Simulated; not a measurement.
# BaIF, a database entry at a rescaled volume

```
Ba I F
1.0
     4.63675    0.00000    0.00000
     0.00000    4.63675    0.00000
     0.00000    0.00000    7.93249
Ba I F
2 2 2
Direct
  0.25000 0.25000 0.17040
  0.75000 0.75000 0.82960
  0.25000 0.25000 0.65220
  0.75000 0.75000 0.34780
  0.75000 0.25000 0.00000
  0.25000 0.75000 0.00000
```

Method: PBE, no spin polarisation; PAW, plane waves to 420 eV, 6×6×4 Γ-centred mesh, fermi-dirac occupations (width 0.1 eV), atoms fixed.

(1) What do density and ELF say about some of the short contacts?

(2) Is it stable against the elements?

(3) Where is the largest force?

(4) Metal or insulator? Give the gap.

Origin: a database entry at a rescaled volume. Caveats: no spin-orbit coupling, which can shift this gap by tenths of an eV.

Answers

(1) Ba–F at 2.68 Å: least valence density 0.20 e/Å³ and ELF 0.08 there, a closed-shell (ionic or weak) contact. I–Ba at 3.57 Å: least valence density 0.10 e/Å³ and ELF 0.10 there, a closed-shell (ionic or weak) contact. I–F at 3.60 Å: least valence density 0.05 e/Å³ and ELF 0.04 there, a closed-shell (ionic or weak) contact. Both are smooth PAW fields, read partly inside the augmentation spheres.

(2) -2.89 eV an atom against the elements' usual phases (free molecules for gases, crystals otherwise, with no correction for O₂ or N₂), so it is bound against them; other compounds may still compete. Relaxing would lower it.

(3) The largest is on I3 (and as large on other atoms): 0.09 eV/Å, components (0.00, 0.00, -0.09). It makes 113° with the line to a nearest neighbour, Ba2 at 3.57 Å.

(4) The gap is 3.95 eV, direct at the points sampled. A semilocal functional usually gives too small a gap.

Timing: the run behind this (6 atoms in its input) took 59 s on one thread (processor not recorded). The program was a development build.
